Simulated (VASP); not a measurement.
Runs of VASP 6.6.1 on AlClO. The structure is orthorhombic, space group Pmmn (No. 59). The conventional cell has a = 3.138 Å, b = 3.637 Å, c = 8.136 Å, α = 90.00°, β = 90.00°, γ = 90.00°. Al (site symmetry mm2) is surrounded by 4 O at 1.87 to 1.98 Å. Cl (site symmetry mm2) is surrounded by 2 Al at 2.30 Å. O (site symmetry mm2) is surrounded by 4 Al at 1.87 to 1.98 Å. The cell comes from a database or a generator and needn't be the stable form of this composition.

| potentials or basis | k mesh | cutoff (eV) | smearing | gap on the mesh (eV) | pressure (GPa) | largest force (eV/Å) |
| --- | --- | --- | --- | --- | --- | --- |
| VASP PAW PBE potentials, release 64 (Al, Cl, O) | 8 × 6 × 4 | 700 | gaussian 0.02 eV | 5.71 | 0.0 | (a) |
| VASP PAW PBE potentials, release 64 (Al, Cl_h, O_h) | 8 × 6 × 4 | 900 | gaussian 0.02 eV | 5.71 | -0.1 | 0.02 |
| VASP PAW PBE potentials, release 64 (Al, Cl, O) | 8 × 6 × 4 | 520 | gaussian 0.5 eV | 5.71 | 0.0 | - |
| VASP PAW PBE potentials, release 64 (Al, Cl, O) | 12 × 10 × 4 | 520 | gaussian 0.02 eV | 5.70 | 0.0 | - |

Alike in all rows: task single point; level PBEsol; no spin polarisation; cell as given.

Q: Fill in the values left out.

A: (a) 0.01.

Caveats: the PAW data sets were made with another functional, which shifts forces and pressure a little; this functional lacks dispersion, which binds the layers, so the pressure and a relaxed spacing across them are unreliable; the cutoff is under 1.25 times the usual one of these potentials, so pressure, stress and relaxed cells hold a basis-set (Pulay) error (some runs).

A k mesh can miss the band edges.

Timing: 4 timed runs behind this (PBEsol single point; inputs of 6 atoms) took 80 s to 2.8 min of wall time each, on one MPI rank of AMD EPYC 9R45 (Zen 5). Launch command: `mpirun -np 1 vasp_std > vasp.out`. The hosts were shared with other jobs.
